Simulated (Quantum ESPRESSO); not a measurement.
# KNbO3: zone-centre phonons and dielectric response under several settings

```
CELL_PARAMETERS angstrom
4.02918 0.00000 0.00000
0.00000 4.02918 0.00000
0.00000 0.00000 4.02918
ATOMIC_POSITIONS crystal
Nb 0.50000 0.50000 0.50000
K 0.00000 0.00000 0.00000
O 0.50000 0.50000 0.00000
O 0.50000 0.00000 0.50000
O 0.00000 0.50000 0.50000
```

Measurements of this composition are mostly on another form, of space group No. 38.

All runs used Quantum ESPRESSO 7.5; potentials PseudoDojo 0.4.1 SR PBE standard; k mesh 6 × 6 × 6, shifted; no spin polarisation; cutoff 1143 eV; occupations smeared at first, fixed for the response.

```csv
level,geometry,volume (Å³/atom),pressure (GPa),lowest optical mode without the field (cm⁻¹),highest optical mode without the field (cm⁻¹),highest mode with the field (cm⁻¹),ε∞ (mean),Born charge of atom 1 (e),sum of the Born charges (e)
rev-vdW-DF2,"given cell, atoms relaxed",13.08,-3.1,225i,467,749,6.42,9.62,0.04
BLYP,relaxed cell,?,0.0,?,?,?,?,?,?
AM05,"given cell, atoms relaxed",13.08,-4.9,259i,453,730,6.50,9.66,0.04
```

Q: What stands in the row left open?

A: Volume 13.41 Å³/atom; lowest optical mode without the field 242i cm⁻¹; highest optical mode without the field 461 cm⁻¹; highest mode with the field 731 cm⁻¹; ε∞ 6.41; Born charge of atom 1 9.64 e; sum of the Born charges 0.03 e.

Values marked i are imaginary: the cell is unstable against those modes at that level, or the meshes are too thin.

Caveats: the potentials were made for another functional, which shifts forces and pressure; some modes are imaginary; the cell is more than 3 GPa from zero pressure, which shifts response properties (some runs).

For the row left open. Caveat: the potentials were made for another functional, which shifts forces and pressure; some modes are imaginary.

Wall time of the runs: rev-vdW-DF2 phonon run, 21 min on one thread of Arm Neoverse V2; AM05 phonon run, 24 min on one thread of Intel Xeon Platinum 8488C (Sapphire Rapids); BLYP phonon run, 24 min on one thread of AMD EPYC 7R43 (Zen 3). The times give a sense of scale, and aren't a controlled comparison. The hosts were shared with other jobs, which can slow a run.
